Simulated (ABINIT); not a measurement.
Runs of ABINIT 10.8.3 (patched build) on InTe. Symmetry: Pm-3m, No. 221, cubic system. Conventional cell: a = 3.882 Å, b = 3.882 Å, c = 3.882 Å, α = 90.00°, β = 90.00°, γ = 90.00°. Te (site symmetry m-3m) is surrounded by 8 In at 3.36 Å. In (site symmetry m-3m) is surrounded by 8 Te at 3.36 Å. The cell comes from a database or a generator and needn't be the stable form of this composition.

| level | gap on the mesh (eV) | pressure (GPa) |
| --- | --- | --- |
| PBEsol | none | (a) |
| BLYP | none | (b) |
| revPBE | none | 0.8 |
| AM05 | none | -2.8 |
| PBE | none | -0.2 |
| PW91 | none | -0.1 |
| LDA | none | -4.0 |
| RPBE | none | 1.2 |

Alike in all rows: task single point; potentials or basis JTH PAW PBE v2.0; no spin polarisation; cell as given; k mesh 7 × 7 × 7; cutoff (eV) 707; smearing fermi-dirac 0.05 eV.

Task: Fill in the values left out.

Result: (a) -2.9; (b) 4.2.

Caveats: the PAW data sets were made with another functional, which shifts forces and pressure a little (some runs).

A k mesh can miss the band edges, and the runs leave out spin-orbit coupling on In, Te.

A gap of «none» marks a metal or a gap under the smearing width.

Timing: 8 timed runs behind this (inputs of 2 atoms) took 27 to 35 s of wall time each (median 34 s), on one thread of Arm Neoverse N1. Among them: LDA single point, 27 s; revPBE single point, 33 s; PBEsol single point, 35 s; BLYP single point, 35 s. Each time covers all that its run computed. The hosts were shared with other jobs, which can slow a run.
